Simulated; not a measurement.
ScF₃: what symmetry allows forces and stress to be

```yaml
crystal:
  lattice:
    - [2.88867, 1.66777, 2.59541]
    - [-2.88867, 1.66777, 2.59541]
    - [0.00000, -3.33555, 2.59541]
  atoms:
    - { symbol: Sc, position: [0.02406, 0.02406, 0.02406] }
    - { symbol: F, position: [0.47153, 0.23377, 0.77064] }
    - { symbol: F, position: [0.77064, 0.47153, 0.23377] }
    - { symbol: F, position: [0.23377, 0.77064, 0.47153] }
```

Method: DFT PBE, scalar-relativistic, plane waves, PAW.

Settings: cutoff 420 eV, Γ-centred mesh 9×9×9 on the computed 4-atom cell, Gaussian smearing of 0.02 eV; no spin polarisation.

This distorted cell has space group R3, with 3 operations.

**Question.** Without a calculation: in which directions can each atom feel a force?

**Answer.** A force must be left unchanged by every operation that keeps its atom in place, so it lies in the space that those operations leave fixed. Atoms that the group maps onto each other feel forces of one size.
```
atom site symmetry operations at the site equivalent to atom allowed force (Cartesian)
 Sc1             3.                       3                   1   along (0.00, 0.00, 1.00)
  F2              1                       1                   2              any direction
  F3              1                       1                   2              any direction
  F4              1                       1                   2              any direction
```

That leaves 4 independent force components of 12, tied by 1 condition that the forces sum to zero, so 3 remain. A relaxation in this cell that keeps the symmetry moves the atoms in these directions alone.

**Question.** And the stress tensor?

**Answer.** It must be invariant under the point group, which leaves 2 independent components: yz, xz, xy vanish; xx = yy.

**Question.** Do the computed values obey this?

**Answer.** Yes. Forces (eV/Å):
```
Sc1  0.000  0.000  1.595
F2   0.392 -2.827 -0.532
F3   2.253  1.753 -0.532
F4  -2.645  1.074 -0.532
```

Stress (GPa, compression positive, xx yy zz yz xz xy): -24.07 -24.07 -8.51 0.00 0.00 0.00. The program imposes the same operations on density, forces and stress, so this confirms the analysis and is no independent test of the calculation.

Cost: the PBE single point behind this (4 atoms in its input) took 38 s of wall time on one thread (processor not recorded). The command was `dft run input.yaml --threads 1 --pin off --max-ram 1331MiB --backend cpu --events-out ev --progress --plain --runs-dir out`. The program was a development build.
